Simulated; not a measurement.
# BaC2: distorted cells

Method: DFT PBE, scalar-relativistic, plane waves, PAW.

Plane waves to 420 eV, a k mesh through Γ of 9×9×9 on the computed 3-atom cell and Gaussian smearing (0.02 eV); no spin polarisation.

Reference cell:

```
Ba C
1.0
     2.61882    1.51197    2.48595
    -2.61882    1.51197    2.48595
     0.00000   -3.02395    2.48595
Ba C
1 2
Direct
  0.00000 0.00000 0.00000
  0.58494 0.58494 0.58494
  0.41506 0.41506 0.41506
```

Each variant moves atoms of this cell by the vectors given, if any (Å), and then applies a symmetric strain (tensor components, Cartesian axes). The reference cell isn't relaxed at this level. Energies are per atom at zero smearing, counted from the lowest variant. Pressure is positive in compression.

1. strain (xx yy zz yz xz xy, %) -1.95 -1.95 7.05 0.00 0.00 0.00; moves: C2 (0.000, 0.000, 0.037); C3 (0.000, 0.000, -0.037)
2. strain (xx yy zz yz xz xy, %) 0.05 1.20 0.59 -0.34 -0.60 -1.00; moves: Ba1 (-0.053, 0.091, 0.000); C2 (0.077, -0.016, 0.056); C3 (-0.025, -0.075, -0.056)
3. strain (xx yy zz yz xz xy, %) -2.23 -2.23 0.78 0.00 0.00 0.00; moves: C2 (0.000, 0.000, 0.184); C3 (0.000, 0.000, -0.184)
4. strain (xx yy zz yz xz xy, %) 0.93 0.93 -2.07 0.00 0.00 0.00; moves: C2 (0.000, 0.000, 0.073); C3 (0.000, 0.000, -0.073)
5. strain (xx yy zz yz xz xy, %) 1.99 1.99 -1.01 0.00 0.00 0.00; moves: Ba1 (0.000, 0.000, 0.168); C2 (0.000, 0.000, -0.196); C3 (0.000, 0.000, 0.029)

```tsv
variant	ΔE (meV/atom)	P (GPa)	largest force (eV/Å)	gap on mesh (eV)	space group
1	118.5	-10.06	7.27	1.36	R-3m
2	20.7	-7.84	6.24	1.30	C2
3	728.0	-10.51	8.99	0.02	R-3m
4	0.0	-6.71	6.17	1.24	R-3m
5	990.9	29.54	35.89	1.78	R3m
```

Spin-orbit coupling is left out, which matters for the bands of heavy elements. An odd mesh misses points on the zone edge, so a gap read on it can be too wide. Some atoms are far too close here, so the PAW spheres overlap strongly and the numbers are rough.

Timing: 5 timed runs behind this (PBE single point; inputs of 3 atoms) took 7.9 to 73 s of wall time each (median 11 s), on one thread (processor not recorded). Launch command: `dft run input.yaml --threads 1 --pin off --max-ram 1331MiB --backend cpu --events-out ev --progress --plain --runs-dir out`. The program was a development build.
